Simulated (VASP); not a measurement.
**SiO2: band structure with TB-mBJ**

SiO2:

```
Si O
1.0
     4.91656    0.00000    0.00000
    -2.45828    4.25786    0.00000
     0.00000    0.00000    5.43163
Si O
3 6
Direct
  0.46880 0.00000 0.66667
  0.53120 0.53120 0.00000
  0.00000 0.46880 0.33333
  0.73144 0.14454 0.45218
  0.85546 0.58690 0.11885
  0.41310 0.26856 0.78551
  0.26856 0.41310 0.21449
  0.58690 0.85546 0.88115
  0.14454 0.73144 0.54782
```

The cell comes from a database or a generator and needn't be the stable form of this composition.

| Item | Value |
| --- | --- |
| Program | VASP 6.6.1 |
| Task | band structure |
| Functional | TB-mBJ |
| Potentials or basis | VASP PAW PBE potentials, release 64 (Si, O) |
| Cutoff | 520 eV |
| k mesh | 6 × 6 × 6 |
| Occupations | gaussian, width 0.02 eV |
| Spin | no spin polarisation |
| Ladder | gaps |
| Further INCAR settings | ALGO = Normal; EDIFF = 1e-07; NBANDS = 34 |

```
Band gap on the k mesh  : 8.56 eV, indirect (least direct gap 8.78 eV)
Band gap along the path : 8.56 eV, indirect (least direct gap 8.77 eV)
```

Levels at the corners of the path, in eV from the valence-band top:
| point | band 21 | band 22 | band 23 | band 24 | band 25 | band 26 | band 27 | band 28 |
| --- | --- | --- | --- | --- | --- | --- | --- | --- |
| Γ | -0.86 | -0.62 | -0.22 | -0.22 | 8.56 | 12.06 | 12.06 | 12.44 |
| M | -0.85 | -0.66 | -0.24 | -0.04 | 10.61 | 11.47 | 12.15 | 12.48 |
| M | -0.85 | -0.66 | -0.24 | -0.04 | 10.61 | 11.47 | 12.15 | 12.48 |
| K | -1.03 | -0.39 | -0.39 | 0.00 | 11.30 | 11.30 | 11.91 | 13.10 |
| K | -1.03 | -0.39 | -0.39 | 0.00 | 11.30 | 11.30 | 11.91 | 13.10 |
| Γ | -0.86 | -0.62 | -0.22 | -0.22 | 8.56 | 12.06 | 12.06 | 12.44 |
| Γ | -0.86 | -0.62 | -0.22 | -0.22 | 8.56 | 12.06 | 12.06 | 12.44 |
| A | -0.99 | -0.21 | -0.21 | -0.09 | 10.40 | 10.41 | 12.14 | 12.41 |
| A | -0.99 | -0.21 | -0.21 | -0.09 | 10.40 | 10.41 | 12.14 | 12.41 |
| L | -0.73 | -0.72 | -0.52 | -0.16 | 10.93 | 11.62 | 12.52 | 12.78 |
| L | -0.73 | -0.72 | -0.52 | -0.16 | 10.93 | 11.62 | 12.52 | 12.78 |
| H | -0.80 | -0.64 | -0.46 | -0.46 | 10.92 | 12.27 | 12.27 | 12.84 |
| H | -0.80 | -0.64 | -0.46 | -0.46 | 10.92 | 12.27 | 12.27 | 12.84 |
| A | -0.99 | -0.21 | -0.21 | -0.09 | 10.40 | 10.41 | 12.14 | 12.41 |
| L | -0.73 | -0.72 | -0.52 | -0.16 | 10.93 | 11.62 | 12.52 | 12.78 |
| M | -0.85 | -0.66 | -0.24 | -0.04 | 10.61 | 11.47 | 12.15 | 12.48 |
| K | -1.03 | -0.39 | -0.39 | 0.00 | 11.30 | 11.30 | 11.91 | 13.10 |
| H | -0.80 | -0.64 | -0.46 | -0.46 | 10.92 | 12.27 | 12.27 | 12.84 |

Wall time 3.4 min on 2 MPI ranks on Intel(R) Xeon(R) 6975P-C (Granite Rapids), on a shared host, peak memory 0.36 GiB a rank.
